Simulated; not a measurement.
## Point defect: C on a P site in GaP

Level of theory: DFT PBE, scalar-relativistic, plane waves, PAW. (420 eV cutoff, 2×2×2 k-mesh, Gaussian smearing of 0.01 eV, collinear spin in charge 0 alone)

Host crystal, relaxed:

```yaml
crystal:
  lattice:
    - [0.00000, 2.75256, 2.75256]
    - [2.75256, 0.00000, 2.75256]
    - [2.75256, 2.75256, 0.00000]
  atoms:
    - { symbol: Ga, position: [0.00000, 0.00000, 0.00000] }
    - { symbol: P, position: [0.75000, 0.75000, 0.75000] }
```

Supercell of 16 atoms, rows in host cell vectors: 0 -2 2; 0 0 2; -2 0 2. Atoms relax at the host's cell from a start displaced at random by 0.06 Å near the defect, so other minima may exist. The cell is small, so energies carry finite-size errors of tenths of an eV. The host's Kohn–Sham gap is 1.58 eV. Atoms are taken from and returned to the elements' standard states. Charged cells are corrected for image charges with the computed static dielectric tensor (mean 12.9) and aligned with the host's potential at far atoms (alignment terms reach 0.22 eV; the program doubts the alignment in some charges, where it is up to 0.22 eV). No band-filling term is added, and the Fermi level counts from the host's valence band top.

Defect: C on a P site set at (0.750, 0.750, 0.750) of the host cell. Before relaxation its nearest neighbours are 4 Ga at 2.38 Å.

| charge | E_f at the valence band top (eV) | over the neutral state (eV) | moment (μB) | largest move (Å) | atoms near the site |
| --- | --- | --- | --- | --- | --- |
| 0 | 3.19 | 0.00 | 0.25 | 0.28 | 3 Ga at 2.10 Å, 1 Ga at 2.11 Å |
| -1 | 3.29 | 0.11 | 0.00 | 0.27 | 4 Ga at 2.11 Å |

Among the charges computed the stable one is 0 at the valence band top, changing to -1 at 0.11 eV. In charge 0 the cell has partly filled bands: a level of the defect may be part filled, the carrier may sit in the host's bands, or levels may cross between the k points, so transitions that involve it are doubtful. Without the alignment that the program doubts, the level (0/-1) would lie at -0.11 eV, outside the gap, so these runs don't decide whether the defect changes charge there. Fractional moments come from partly filled bands of the small cell.

Cost: 3 runs of about 8.4 core-minutes in all, on Intel Xeon Processor @ 2.70GHz (shared hosts).